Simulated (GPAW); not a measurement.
Crystal: TaN.

```xyz
2
Lattice="2.9380 0.0000 0.0000 -1.4690 2.5444 0.0000 0.0000 0.0000 2.8830" Properties=species:S:1:pos:R:3 pbc="T T T"
Ta    0.0000    0.0000    1.4415
N     1.4690    0.8481    0.0000
```

| Quantity | Value |
| --- | --- |
| Program | GPAW 26.7.0 |
| Task | relaxation of cell and atoms |
| Functional | SCAN |
| Dispersion | D3 |
| Potentials or basis | GPAW PAW data sets (gpaw-data 1.2.1) |
| Cutoff | 800 eV |
| Basis | pw |
| k mesh | 7 × 7 × 7 |
| Occupations | fermi-dirac, width 0.05 eV |
| Spin | no spin polarisation |

At the start: pressure -5.8 GPa; volume 10.78 Å³/atom.

Question: Where does the relaxation end?

Answer: Over 4 steps the energy falls by 2.5 meV/atom and the volume is 10.60 Å³/atom (-1.6 %); space group P-6m2 (No. 187, to 0.05 Å).

The path:
| step | energy change (eV) | largest force (eV/Å) | pressure (GPa) | volume (Å³) |
| --- | --- | --- | --- | --- |
| 1 | 0.0000 | 0.0000 | -5.78 | 21.55 |
| 2 | -0.0041 | 0.0000 | -2.81 | 21.37 |
| 3 | -0.0049 | 0.0000 | 0.05 | 21.21 |
| 4 | -0.0049 | 0.0000 | 0.01 | 21.21 |

Final structure:
```xyz
2
Lattice="2.9218 0.0000 0.0000 -1.4609 2.5303 0.0000 0.0000 0.0000 2.8689" Properties=species:S:1:pos:R:3 pbc="T T T"
Ta    0.0000    0.0000    1.4344
N     1.4609    0.8434    0.0000
```

Caveat: the real-space grid changes only in steps as the cell moves; the PAW data sets were made with another functional, which shifts forces and pressure a little; pairwise dispersion overbinds metals, which lowers pressure and volume.

Run time: the SCAN+D3 cell relaxation behind this (2 atoms in its input) needed 68 s of wall time on one thread of Intel Xeon 6975P-C (Granite Rapids). The host was shared with other jobs.
